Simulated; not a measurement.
## Structure relaxation of Al₂HgTe₄

Method: DFT PBE, scalar-relativistic, plane waves, PAW.

The start is a database structure of Al₂HgTe₄, space group I-4 (No. 82).

Input of the last, converged step (default PAW datasets):

```yaml
crystal:
  lattice:
    - [-3.1262160068, 3.1262160068, 6.0252345211]
    - [3.1262160068, -3.1262160068, 6.0252345211]
    - [3.1262160068, 3.1262160068, -6.0252345211]
  atoms:
    - { symbol: Al, position: [0.75, 0.25, 0.5] }
    - { symbol: Al, position: [0.5, 0.5, 0.0] }
    - { symbol: Hg, position: [0.0, 0.0, 0.0] }
    - { symbol: Te, position: [0.3932135052, 0.4124065132, 0.5302355204] }
    - { symbol: Te, position: [0.5875934868, 0.1178290073, 0.980806992] }
    - { symbol: Te, position: [0.8821709927, 0.8629779848, 0.4697644796] }
    - { symbol: Te, position: [0.1370220152, 0.6067864948, 0.019193008] }
basis:
  ecutwfc: 420
kpoints:
  mp_grid: { grid: [6, 6, 6] }
hamiltonian:
  xc: pbe
scf:
  occupations: { method: gaussian, width: 0.02 }
output:
  forces: true
  stress: true
  eigenvalues: true
relax:
  adjacent_minimum: "off"
  f_tol: 0.01
  max_steps: 80
  cell: { stress_tol: 0.05 }
```

Launched as:

```bash
dft run input.yaml --threads 1 --pin off --max-ram 2560MiB --backend cpu --events-out ev --progress --plain --runs-dir out
```

Time: 2.7 min on 1 thread of Arm Neoverse V2, with other jobs on the host, peak memory 0.66 GiB.

The program printed at the end:

```
SCF converged after 5 iterations
Free energy (F): -42810.991880 eV
Harris-Foulkes:  -42810.991880 eV  (|F-HF|=5.09e-11)
Internal energy: -42810.991880 eV  (E = F + TS)
E sigma→0 (E₀):  -42810.991880 eV
Fermi energy:    6.575924 eV
--- Per-component energies (eV) ---
  E_band       = -1700.588466
  E_kinetic    = 1366.902945
  E_local      = -9994.101908  (includes V_loc(G=0)·N_el)
  E_nonlocal   = -1147.016938
  E_hartree    = 5388.241150
  E_xc         = -794.108689
  E_vxc        = -732.805817  (∫ρ·V_xc dr)
  E_paw        = -29529.416888  (= ΣΔE_a)
  E_vpaw       = -1970.049574  (= ΣTr[D̂ρ^β])
  E_aug_tail   = 0.000148  (compensation charges beyond the density's cutoff)
  E_ewald      = -8101.491700
  E_smearing   =  0.000000  (= −TS)
  E_closure    = 0.000000  (closes the sum)
  Σ components = -42810.991880   (vs F -42810.991880, Δ=0.00e0)
--- Forces (eV/Å), atoms counted from 1 ---
  atom   1  Al     0.00000000     0.00000000     0.00000000
  atom   2  Al     0.00000000     0.00000000     0.00000000
  atom   3  Hg     0.00000000     0.00000000     0.00000000
  atom   4  Te     0.00133552    -0.00629344     0.00228338
  atom   5  Te    -0.00629344    -0.00133552    -0.00228338
  atom   6  Te    -0.00133552     0.00629344     0.00228338
  atom   7  Te     0.00629344     0.00133552    -0.00228338
  max |Σ_I F_I| component: 1.17e-17 eV/Å
--- Stress (GPa, compression-positive) ---
        0.015267      -0.000002       0.000000
        0.000002       0.015267       0.000000
        0.000000       0.000000      -0.028752
  P = ⅓ Tr σ = 0.0006 GPa (0.006 kbar)
--- Relaxed structure (3 steps of the walk, 3 accepted, 1 SCFs on fresh bases) ---
  F+E_penalty+E_count = -42810.99188044 eV   max|allowed force component| = 6.293e-3 eV/Å   (the final SCF, on the basis selected at the relaxed cell)
  cell:  # Å, volume = 236.0813 Å³
    - [-3.137982, 3.137982, 5.993777]
    - [3.137982, -3.137982, 5.993777]
    - [3.137982, 3.137982, -5.993777]
  atoms:
    - { symbol: Al, position: [0.75, 0.25, 0.5] }
    - { symbol: Al, position: [0.5, 0.5, 0.000000] }
    - { symbol: Hg, position: [0.000000, 0.000000, 0.000000] }
    - { symbol: Te, position: [0.395178, 0.412073, 0.531296] }
    - { symbol: Te, position: [0.587927, 0.119223, 0.983105] }
    - { symbol: Te, position: [0.880777, 0.863882, 0.468704] }
    - { symbol: Te, position: [0.136118, 0.604822, 0.016895] }
```

Absolute energies hang on the potentials; compare differences alone.

The result has space group I-4 (No. 82). Around Al on Wyckoff site c (1 atom of the primitive cell) lie 4 Te at 2.66 Å; around Al on Wyckoff site b (1 atom of the primitive cell) lie 4 Te at 2.66 Å; around Hg lie 4 Te at 2.88 Å; Te is coordinated by 2 Al at 2.66 Å and 1 Hg at 2.88 Å.

Against the elements it lies at -0.387 eV/atom. The zero of energy is the elements' standard structures at the same level; no fitted shifts are applied.

Spin–orbit coupling is left out.

A structure relaxed within its symmetry needn't be a true minimum.